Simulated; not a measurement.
Crystal: BN.

```
CELL_PARAMETERS angstrom
2.50804 0.00000 0.00000
-1.24671 2.17623 0.00000
-0.63067 -1.08812 3.02254
ATOMIC_POSITIONS crystal
N 0.66851 0.33238 0.98500
B 0.97964 0.98350 0.00181
```

The cell comes from a database or a generator and needn't be the stable form of this composition.

Program: an electronic-structure code. Alike in all runs: potentials or basis all-electron LAPW, scalar-relativistic; no spin polarisation; cell as given; cutoff (eV) 559; basis error allowed 0.001 eV/atom.

Problem. Order these runs on this cell by their band gap on the k mesh, lowest first.
A. level r2SCAN; k mesh 13 × 13 × 9; smearing fermi-dirac 0.05 eV
B. level PBE; k mesh 8 × 8 × 5; smearing fermi-dirac 0.03 eV
C. level PBEsol; k mesh 13 × 13 × 9; smearing fermi-dirac 0.05 eV

Solution. C (2.71 eV), B (3.08 eV), A (3.29 eV).

Caveats: forces of over 1 eV/Å show positions far from the minimum, so gaps and moduli don't describe the material at rest; an odd mesh through Γ misses points on the zone boundary, where band edges often lie (some runs).

A k mesh can miss the band edges, odd and even meshes differently.

Wall-clock times with 2 atoms in the input: PBE single point, 37 s; PBEsol band structure, 1.7 min; r2SCAN band structure, 1.9 min. They ran on one thread of Intel Xeon at 2.7 GHz. This isn't a like-for-like benchmark. The hosts were shared, so the times are rough. The program was a development build.
